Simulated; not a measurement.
**How much do the gradients of BP with Mn replacing B depend on the method?**

Cell: a supercell of BP (zinc blende type, F-43m) built from an entry of the Crystallography Open Database (COD), with the ions relaxed around the defect (PBE).

Space group F-43m (No. 216); a = 13.6140 Å.

```
site  Wyckoff  site symmetry       x       y       z
  Mn       4a           -43m  0.5000  0.0000  0.5000
  B2      48h            ..m  0.6680  0.0004  0.6680
  B5      16e            .3m  0.8334  0.8334  0.6666
  B9      16e            .3m  0.1665  0.6665  0.8335
 B15      24f           2.mm  0.0000  0.6667  0.0000
 P28      16e            .3m  0.5893  0.9108  0.5893
 P29      24g           2.mm  0.7500  0.9168  0.7500
 P33      48h            ..m  0.0832  0.7499  0.9168
 P41      16e            .3m  0.9167  0.5833  0.9167
 P54       4c           -43m  0.2500  0.2500  0.2500
```

One atom of each set is listed; the run and its k-mesh use a cell of 54 atoms with edges of 9.63, 9.63, 9.63 Å.

First run. Level of theory: DFT, PBE, plane waves and PAW, scalar-relativistic, collinear spin, 420 eV cutoff, Γ-centred 3×3×3 k-points, Fermi–Dirac smearing 0.01 eV. Start moments as typed (μB): 4 on each Mn, none on the rest.

| site | V_zz (10²¹ V/m²) | η | m (μB) |
| --- | --- | --- | --- |
| Mn | <0.005 | – | 0.00 |
| B2 | 0.038 | 0.23 | 0.00 |
| B9 | 0.023 | 0.01 | 0.00 |
| P28 | -3.62 | 0.00 | 0.00 |
| P29 | -0.32 | 0.03 | 0.00 |
| P33 | 0.29 | 0.25 | 0.00 |
| P41 | 0.030 | 0.01 | 0.00 |

Second run. The same atoms and settings, except that a Hubbard term is added (U = 3.9 eV on Mn d).

**Question.** Given the first result, estimate the second.

**Answer.** 

| site | V_zz | η | change of V_zz | m (μB) |
| --- | --- | --- | --- | --- |
| Mn | 0.00 | – | 0.00 | 3.05 |
| B2 | 0.064 | 0.82 | +0.03 | 0.01 |
| B9 | 0.022 | 0.00 | 0.00 | 0.00 |
| P28 | -5.63 | 0.00 | -2.01 | -0.02 |
| P29 | -0.38 | 0.37 | -0.06 | 0.00 |
| P33 | 0.25 | 0.51 | -0.04 | 0.00 |
| P41 | -0.024 | 0.00 | -0.05 | 0.00 |

The largest change of V_zz is on P28, from -3.62 to -5.63. In per cent, |V_zz| changes by +56 on P (all sites that start above 2). Where |V_zz| stays above 0.1, η moves most on P29, from 0.03 to 0.37. V_zz changes sign on P41 (same axis). Other sites with |V_zz| of 0.02 or less aren't listed. The absolute magnetisation of the cell goes from 0.0 to 4.5 μB.

The defect repeats with the cell of 54 atoms, so it feels its images: sites between two images don't show the values beside a lone defect, and zeros or small values of η there can come from the images' arrangement.
For the first run: The centre was started off its lattice site, so that it could distort. With a gap of 0.8 eV on this mesh, small gradients can still move by 0.1 × 10²¹ V/m² or more as the k-mesh gets denser. The start moments die out, and the run ends without spin.
For the second run: The defect cell has no gap above 0.1 eV on its mesh, so the values can hang on the smearing and the k-mesh. The cell keeps the host's lattice, where the PBE+U pressure is 5 GPa.

Of two timed runs behind this (inputs of 54 atoms), the shorter took 42 s of wall time and the longer 4.5 min, on 4 threads of Intel Xeon Platinum 8488C (Sapphire Rapids). Launch command: `dft run input.yaml --threads 4 --pin off --max-ram 8192MiB --backend cpu --events-out ev --progress --plain --runs-dir out`. The machines were shared, and the program was a development build.
